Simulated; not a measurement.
Which state of MnBi2Te4 comes out lowest in this cell?

We look at MnBi2Te4: an experimental structure (space group R-3m), with 7 atoms per cell. Source: COD entry 7210230; it may be a high-temperature, high-pressure or metastable form.

```xyz
7
Lattice="2.1668 1.2510 13.6368 -2.1668 1.2510 13.6368 0.0000 -2.5021 13.6368" Properties=species:S:1:pos:R:3 pbc="T T T"
Mn    0.0000    0.0000    0.0000
Bi    0.0000    0.0000   17.3828
Bi    0.0000    0.0000   23.5275
Te    0.0000    0.0000    5.4533
Te    0.0000    0.0000   35.4570
Te    0.0000    0.0000   12.0440
Te    0.0000    0.0000   28.8663
```

Numbers behind element symbols give the atom's place in this list.

Computed with DFT, LDA+U, PAW, plane waves, scalar-relativistic.

```yaml
Hubbard_term_Dudarev_form: U − J = 3.9 eV on Mn d, on Löwdin-orthonormalised all-electron atomic orbitals
Plane-wave_cutoff: 420 eV
k-point_mesh: 5×5×5 (Γ-centred)
Occupations: Gaussian smearing, 0.05 eV
```

Site moments are integrals over atomic spheres and don't add up to the total.

A static U favours moments and orbital order; the result depends on U and need not be the measured state. With one magnetic atom in the cell its copies can only be parallel; orders in a larger cell may lie lower.

“Lowest” means lowest among the runs made in this cell.

In a plain SCF nothing is tried after convergence. Ends within 0.2 meV/atom and 0.1 μB count as one state.

Q: Predict the lowest-energy solution among 13 converged runs.

A: Spin-polarised, site moments Mn1 4.57 μB, total 5.00 μB per cell, a gap of 0.38 eV on the k-mesh.

Q: How much higher is the free energy without spin polarisation?

A: 622 meV/atom (4.36 eV per cell); the unpolarised solution has no gap on the mesh and a pressure of -5.1 GPa against -2.1 GPa.

Q: Start: usual moment scaled by 0.03, plain SCF [Mn1 0.14 μB]. Give the end state and its height above the lowest.

A: It converges in 44 iterations to a state 396 meV/atom above the lowest: spin-polarised, site moments Mn1 1.24 μB, total 1.00 μB per cell, a gap of 0.49 eV on the k-mesh.

Q: Which atoms feel the largest force in the lowest state, and how large is it?

A: Bi2, Bi3: 0.28 eV/Å.

Launched as:
```sh
dft run input.yaml --threads 2 --pin off --max-ram 5120MiB --backend cpu --events-out ev --progress --plain --runs-dir out
```

Machine: 2 threads of Arm Neoverse V1 (shared host).

Q: Estimate the wall time and peak memory of the run “whole orbital fillings typed, random choice 2 of orbitals (Mn1 4 up 0 down), symmetry off, plain SCF [spin density started apart from these, at Mn1 4.50 μB]” on this machine.

A: 3.5 min, 1.7 GiB (18 iterations, 63 k-points after symmetry).
